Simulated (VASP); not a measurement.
Write the native input for VASP 6.6.1 that does the following.

* Task: single point
* Functional: PBE
* Potentials or basis: VASP PAW PBE potentials, release 64 (Cu, Cl)
* Cutoff: 520 eV
* k mesh: 4 × 4 × 5
* Occupations: methfessel-paxton, width 0.1 eV
* Spin: no spin polarisation
* Dipole correction: no
* Further INCAR settings: ALGO = Normal; EDIFF = 1e-06; NBANDS = 20

The structure of CuCl2 lies in POSCAR:

```
CuCl2
1.0
    4.5206480000      0.0000000000      0.0000000000
    0.0000000000      4.5206480000      0.0000000000
    0.0000000000      0.0000000000      4.3177120000
Cu Cl
1 2
Direct
    0.0000000000      0.0000000000      0.0000000000
    0.5000000000      0.0000000000      0.0000000000
    0.0000000000      0.5000000000      0.0000000000
```

Measurements of this composition are mostly on another form, of space group No. 12.

One way to write it, as run:

INCAR

```
SYSTEM = CuCl2
PREC = Accurate
ENCUT = 520
EDIFF = 1E-6
ISMEAR = 1
SIGMA = 0.1
LREAL = .False.
LASPH = .True.
NELM = 80
ALGO = Normal
ISIF = 2
LWAVE = .False.
LCHARG = .False.
GGA = PE
NBANDS = 20
```

KPOINTS

```
regular mesh
0
Gamma
  4 4 5
  0 0 0
```

Potentials or basis: VASP PAW PBE potentials, release 64 (Cu, Cl).

Launch:

```sh
$ cat potpaw_PBE.64/Cu/POTCAR potpaw_PBE.64/Cl/POTCAR > POTCAR
$ mpirun -np 1 vasp_std > vasp.out
```

It gave:

```json
{"Pressure": "0.1 GPa", "Band gap on the k mesh": "none (metal or under the smearing width)"}
```

Caveat: this functional lacks dispersion, which binds the layers, so the pressure and a relaxed spacing across them are unreliable; an odd number of electrons without spin polarisation forces a metal; a magnetic or distorted state may lie lower; the run has no spin polarisation; semilocal functionals often make such compounds metallic where correlation or magnetic order opens a gap, which also shifts bond lengths.

It took 19 s on 1 thread of Intel(R) Xeon(R) Platinum 8488C (Sapphire Rapids) (shared host), peak memory 0.19 GiB.
